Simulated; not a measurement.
Theory: DFT PBE, scalar-relativistic, plane waves, PAW, and for the lanthanide a 4f-in-core norm-conserving potential. All cells share a 690 eV cutoff and Γ-centred k meshes spaced about 0.3 Å⁻¹ or finer (0.25 for metals, 2π included). No spin polarisation.

Relaxed structures of TbGa2, with energies over the first row. Coordination counts all near atoms (those within 1.25 times the shortest distance at each site; a plus sign parts nearer from farther groups).

```
#               form         sites  V (Å³/atom)  coordination  ΔE (meV/atom)
1  AlB2 type, P6/mmm  Tb 1a; Ga 2d         21.0   Tb 12, Ga 3              0
2               R-3m  Tb 3b; Ga 6c         22.7  Tb 8, Ga 1+7            341
```

A further structure, relaxed alike:

```cif
data_structure
_symmetry_space_group_name_H-M 'R-3m:H'
_symmetry_Int_Tables_number 166
_cell_length_a 3.9731
_cell_length_b 3.9731
_cell_length_c 15.8549
_cell_angle_alpha 90.000
_cell_angle_beta 90.000
_cell_angle_gamma 120.000
_cell_volume 216.75
loop_
_atom_site_label
_atom_site_type_symbol
_atom_site_symmetry_multiplicity
_atom_site_Wyckoff_symbol
_atom_site_fract_x
_atom_site_fract_y
_atom_site_fract_z
_atom_site_occupancy
Tb1 Tb 3 a 0.00000 0.00000 0.00000 1
Ga1 Ga 6 c 0.00000 0.00000 0.79450 1
```

Task: Place it among the others.

Result: It falls between rows 1 and 2, 322 meV/atom above row 1, with space group R-3m (No. 166) and 24.1 Å³/atom. Counting all near atoms, this cell has Tb 8, Ga 3+3 and row 1 has Tb 12, Ga 3. Tb has 6 Ga at 3.06 Å, 2 Ga at 3.26 Å and 6 Tb at 3.97 Å; Ga has 3 Ga at 2.60 Å, 3 Tb at 3.06 Å and 1 Tb at 3.26 Å.

The k mesh leaves some 4 meV/atom of noise in the energy of each metallic cell. With atoms moved at random, row 1 came back. Row 2 and the further cell had no clear such test and can be saddle points. Row 1 has the structure into which a cell as deposited in COD relaxes.

The lanthanide is trivalent by construction, without f bands, f moments or other valences.

Wall-clock times, where recorded: PBE cell relaxation (5 runs, 3 atoms), 43 s to 2.1 min each on one thread; PBE phonon run, 4.4 min on 3 threads. They ran on Intel Xeon 6975P-C (Granite Rapids). Launch command of the longest: `dft run input.yaml --threads 3 --pin off --max-ram 8448MiB --backend cpu --events-out ev --progress --plain --runs-dir out`. The times give a sense of scale, and aren't a controlled comparison. The hosts were shared, and the program was a development build.
